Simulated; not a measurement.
A crystal relaxed with r2SCAN has space group R-3m:H (No. 166) and a = 3.001 Å, c = 14.625 Å.

| atom | site | x | y | z |
| --- | --- | --- | --- | --- |
| Mg | 3a | 0.0000 | 0.0000 | 0.0000 |
| Xx | 3b | 0.6667 | 0.3333 | 0.8333 |
| O | 6c | 0.3333 | 0.6667 | 0.9189 |

The r2SCAN gap is indirect, 3.38 eV (T to Γ), below the direct gap of 3.72 eV at Γ. With HSE06 the valence top lies at T and the conduction bottom at Γ, 4.47 eV higher; the smallest vertical gap, at Γ, is 4.84 eV. The PBE gap is indirect, 2.68 eV (T to Γ), below the direct gap of 3.00 eV at Γ. Meshes: r2SCAN 10×10×10, HSE06 6×6×6, PBE 10×10×10. r2SCAN's ε∞ is 3.7 along all three axes, to this precision.

Question: Which element is Xx?
A. Zn
B. Hg
C. Cd

Answer: A. Xx is Zn: a 4-atom cell of MgZnO₂ (R-3m) from a materials database. Around Mg lie 6 O at 2.10 Å; around Zn lie 6 O at 2.14 Å; around O lie 3 Mg at 2.10 Å and 3 Zn at 2.14 Å.

The values are computed, spin-unpolarised, and not measurements.

Timing: 8 timed runs behind this (inputs of 4 atoms) needed 2.7 s to 2.5 min of wall time each (median 12 s), on 2 threads of AMD EPYC 9R45 (Zen 5) or Arm Neoverse V2. The hosts were shared, so the times are rough. The program was a development build.
